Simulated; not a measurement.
**³³S NMR of the central transition in Sb2S3**

Cell: a COD entry, ions relaxed with PBE at fixed cell.

Space group Pnma (No. 62); a = 11.3110, b = 3.8389, c = 11.2230 Å.

```
site  Wyckoff  site symmetry       x       y       z
 Sb1       4c            .m.  0.4734  0.2500  0.3251
 Sb5       4c            .m.  0.3491  0.7500  0.0343
  S9       4c            .m.  0.2911  0.2500  0.1907
 S13       4c            .m.  0.5505  0.7500  0.1244
 S17       4c            .m.  0.3755  0.7500  0.4403
```

One atom of each set is listed.

Computed with an electronic-structure code: DFT, PBE, plane waves and PAW, scalar-relativistic, 420 eV cutoff, Γ-centred 3×7×3 k-points, Fermi–Dirac smearing 0.02 eV.

³³S has I = 3/2 and Q = -69.40 mb (Pyykkö 2018); at 21.1 T its Larmor frequency is ν₀ = 69.0 MHz. Only the quadrupole interaction is simulated: positions count from each site's isotropic chemical shift, and shift anisotropy, dipolar and J coupling are left out.

The S sites: S9 (4 atoms; 3 Sb at 2.55–2.68 Å); S13 (4 atoms; 1 Sb at 2.49 Å; also 4 Sb at 2.85–3.09 Å); S17 (4 atoms; 2 Sb at 2.57 Å, angle 97°; also 1 Sb at 3.14 Å).

Fitted components of the simulated spectrum:

```csv
component,|C_Q| (MHz),η
A,7.97,0.79
B,10.5,0.84
C,21.8,0.33
```

Question: Which site most likely gives which component?

Answer: By the calculation, A is S9, B is S13, C is S17. At S17 V_zz stands upright on the plane of its two bonds (within 2°). Like point charges on the first shell alone (each adding as 1/d³) would give another order (S9 < S17 < S13): the covalent part of each bond and the atoms beyond the first shell count as well.

With ν_Q/ν₀ up to 0.16, terms beyond second order are no longer negligible.

Without spin–orbit coupling (the program notes it for Sb) the gradients can shift by some per cent, and by up to a factor of two, as the program warns.

Timing: the run behind this (20 atoms in its input) needed 2.9 min of wall time on one thread of Arm Neoverse V2. The command was `dft run input.yaml --threads 1 --pin off --max-ram 3072MiB --backend cpu --events-out ev --progress --plain --runs-dir out`. The host was shared, and the program was a development build.
